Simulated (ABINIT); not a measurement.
TaF3:

```
Ta F
1.0
     3.90120    0.00000    0.00000
     0.00000    3.90120    0.00000
     0.00000    0.00000    3.90120
Ta F
1 3
Direct
  0.00000 0.00000 0.00000
  0.00000 0.00000 0.50000
  0.00000 0.50000 0.00000
  0.50000 0.00000 0.00000
```

Base run:

```yaml
Program: ABINIT 10.8.3 (patched build)
Functional: PBE
Potentials_or_basis: PseudoDojo NC SR PBE v0.4.1 standard
Cutoff: 1143 eV
k_mesh: 5 × 5 × 5
Occupations: fermi-dirac, width 0.05 eV
Spin: no spin polarisation
```

Its results: band gap on the k mesh none (metal or under the smearing width); pressure 24.7 GPa.

Question: The run is repeated on the same cell with these changes: functional from PBE to PBEsol; potentials or basis from PseudoDojo NC SR PBE v0.4.1 standard to PseudoDojo NC SR PBEsol v0.4 stringent; cutoff from 1143 eV to 1687 eV; valence electrons from 34 to 48. What comes out?

Answer: Band gap on the k mesh none (metal or under the smearing width); pressure 19.3 GPa.

Caveats: so large a pressure means that the cell lies far from this level's equilibrium, or that cutoff or potentials fall short.

Wall-clock times with 4 atoms in the input: PBE single point, 63 s on one thread of Intel Xeon Platinum 8375C (Ice Lake); PBEsol single point, 2.8 min on one thread of Arm Neoverse V2. Launch command: `abinit run.abi > log 2>&1`. Each time covers all that its run computed. The hosts were shared with other jobs.
